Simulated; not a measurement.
## Quadrupolar parameters in Ti6Ge5 under strain

The cell is a diffraction structure from the COD, relaxed with PBE at fixed cell and then changed (z compressed by 2 %, ions relaxed).

```cif
data_structure
_symmetry_space_group_name_H-M 'P 1'
_symmetry_Int_Tables_number 1
_cell_length_a 9.6913
_cell_length_b 9.6913
_cell_length_c 9.6913
_cell_angle_alpha 131.544
_cell_angle_beta 58.454
_cell_angle_gamma 149.315
_cell_volume 344.99
loop_
_atom_site_label
_atom_site_type_symbol
_atom_site_fract_x
_atom_site_fract_y
_atom_site_fract_z
_atom_site_occupancy
Ti1 Ti 0.14158 0.11313 0.25471 1
Ti2 Ti 0.85842 0.88687 0.74529 1
Ti3 Ti 0.64158 0.38687 0.02844 1
Ti4 Ti 0.35842 0.61313 0.97156 1
Ti5 Ti 0.43664 0.24182 0.67846 1
Ti6 Ti 0.56336 0.75818 0.32154 1
Ti7 Ti 0.93664 0.25818 0.19482 1
Ti8 Ti 0.06336 0.74182 0.80518 1
Ti9 Ti 0.05873 0.75000 0.30873 1
Ti10 Ti 0.44127 0.75000 0.69127 1
Ti11 Ti 0.94127 0.25000 0.69127 1
Ti12 Ti 0.55873 0.25000 0.30873 1
Ge13 Ge 0.28906 0.29943 0.58848 1
Ge14 Ge 0.71094 0.70057 0.41152 1
Ge15 Ge 0.78906 0.20057 0.98963 1
Ge16 Ge 0.21094 0.79943 0.01037 1
Ge17 Ge 0.06733 0.40206 0.46938 1
Ge18 Ge 0.93267 0.59794 0.53062 1
Ge19 Ge 0.56733 0.09794 0.66527 1
Ge20 Ge 0.43267 0.90206 0.33473 1
Ge21 Ge 0.75000 0.75000 0.00000 1
Ge22 Ge 0.25000 0.25000 0.00000 1
```

Atoms are numbered from 1 in the order listed; like atoms form one site, named after its first atom.

Level of theory: DFT, PBE, plane waves and PAW, scalar-relativistic, 420 eV cutoff, Γ-centred 8×8×8 k-points, Fermi–Dirac smearing 0.05 eV.

V_zz is the principal component of the electric field gradient with the largest magnitude, η = (V_xx − V_yy)/V_zz and C_Q = eQV_zz/h.

⁴⁷Ti: I = 5/2, Q = 302.0 mb; 73Ge: I = 9/2, Q = -196.0 mb. Q values from Pyykkö, Mol. Phys. 116, 1328 (2018).

```json
{"site": "Ti1", "atoms (order as listed)": "1, 2, 3, 4", "first shell": "7 Ge at 2.62–2.90 Å; also 7 Ti at 3.11–3.24 Å", "V_zz (10²¹ V/m²)": "2.40", "η": "0.00", "C_Q (MHz)": "17.5"}
{"site": "Ti5", "atoms (order as listed)": "5, 6, 7, 8", "first shell": "7 Ge at 2.49–2.81 Å; also 2 Ti at 3.11 Å", "V_zz (10²¹ V/m²)": "-2.06", "η": "0.26", "C_Q (MHz)": "-15.1"}
{"site": "Ti9", "atoms (order as listed)": "9, 10, 11, 12", "first shell": "2 Ti at 2.56 Å, 6 Ge at 2.58–2.73 Å", "V_zz (10²¹ V/m²)": "2.60", "η": "0.99", "C_Q (MHz)": "19.0"}
{"site": "Ge13", "atoms (order as listed)": "13, 14, 15, 16", "first shell": "9 Ti at 2.54–2.90 Å, 2 Ge at 2.99 Å", "V_zz (10²¹ V/m²)": "-11.15", "η": "0.50", "C_Q (MHz)": "52.8"}
{"site": "Ge17", "atoms (order as listed)": "17, 18, 19, 20", "first shell": "7 Ti at 2.49–2.81 Å, 3 Ge at 2.76–3.00 Å; also 2 Ge at 3.43 Å", "V_zz (10²¹ V/m²)": "-10.73", "η": "0.02", "C_Q (MHz)": "50.8"}
{"site": "Ge21", "atoms (order as listed)": "21, 22", "first shell": "2 Ge at 2.56 Å, 8 Ti at 2.65–2.86 Å", "V_zz (10²¹ V/m²)": "-9.79", "η": "0.89", "C_Q (MHz)": "46.4"}
```

At Ge17 V_zz points along its shortest bond, to Ti (within 10°).

With no gap above 0.1 eV, as in a metal, the gradients converge slowly in k; expect changes of a tenth or more on a denser mesh. Where η is near 1 the sign of V_zz means little.

The run behind this (22 atoms in its input) took 4.7 min (wall time) on 4 threads of Arm Neoverse V2, with a peak memory of 4.8 GiB. Command: `dft run input.yaml --threads 4 --pin off --max-ram 8192MiB --backend cpu --events-out ev --progress --plain --runs-dir out`. The host was shared, so the time is rough. The program was a development build.
